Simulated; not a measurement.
Calculated O-17 NMR of the central transition for Be₄Si₂H₂O₉

Cell: a Materials Project structure (computed, not necessarily an observed phase), taken as it stands.

```cif
data_Be4Si2H2O9
_symmetry_space_group_name_H-M 'Cmc2_1'
_symmetry_Int_Tables_number 36
_cell_length_a 8.7809
_cell_length_b 15.4008
_cell_length_c 4.6117
_cell_angle_alpha 90.000
_cell_angle_beta 90.000
_cell_angle_gamma 90.000
loop_
_atom_site_label
_atom_site_type_symbol
_atom_site_symmetry_multiplicity
_atom_site_Wyckoff_symbol
_atom_site_fract_x
_atom_site_fract_y
_atom_site_fract_z
Be1 Be 8 b 0.1727 0.9476 0.0058
Be5 Be 8 b 0.3258 0.7801 0.0015
Si Si 8 b 0.6757 0.1144 0.0027
H13 H 4 a 0.5000 0.6359 0.3160
H15 H 4 a 0.5000 0.6981 0.8033
O17 O 8 b 0.7117 0.1245 0.3503
O21 O 8 b 0.7897 0.0423 0.8542
O25 O 8 b 0.7093 0.2090 0.8493
O29 O 4 a 0.5000 0.9143 0.4434
O31 O 4 a 0.5000 0.5877 0.4533
O33 O 4 a 0.5000 0.7455 0.9441
```

One atom of each set is listed; the run and its k-mesh use a cell of 34 atoms with edges of 8.86, 8.86, 4.61 Å.

Level of theory: DFT, PBE, plane waves and PAW, scalar-relativistic, 420 eV cutoff, Γ-centred 3×3×5 k-points, Fermi–Dirac smearing 0.02 eV.

O-17 has I = 5/2 and Q = -25.58 mb (Pyykkö 2018); at 35.2 T its Larmor frequency is ν₀ = 203.3 MHz. Only the quadrupole interaction is simulated: positions count from each site's isotropic chemical shift, and J coupling is left out, as are shift anisotropy and dipolar coupling, which fast spinning averages.

(1) Simulate the second-order pattern (fast magic-angle spinning, Gaussian broadening 0.2 kHz) of site O31 (1 H at 0.98 Å, 2 Be at 1.63 Å).

## Answers

(1) The calculation gives C_Q = -7.39 MHz and η = 0.61, so ν_Q = 1.11 MHz and the centre of gravity lies at -8.91 ppm (-1.81 kHz).

(offset (kHz), height): (-4.474, 0), (-4.273, 4), (-4.072, 9), (-3.871, 9), (-3.670, 12), (-3.470, 24), (-3.269, 28), (-3.068, 30), (-2.867, 34), (-2.666, 39), (-2.465, 58), (-2.264, 100), (-2.064, 83), (-1.863, 76), (-1.662, 84), (-1.461, 92), (-1.260, 70), (-1.059, 58), (-0.859, 51), (-0.658, 46), (-0.457, 42), (-0.256, 37), (-0.055, 14), (0.146, 0)

At O31 V_zz points along its shortest bond, to H (within 2°).

Cost: the run behind this (34 atoms in its input) needed 92 s of wall time on one thread of Arm Neoverse V1. Launch command: `dft run input.yaml --threads 1 --pin off --max-ram 2560MiB --backend cpu --events-out ev --progress --plain --runs-dir out`. The host was shared, so the time is rough. The program was a development build.
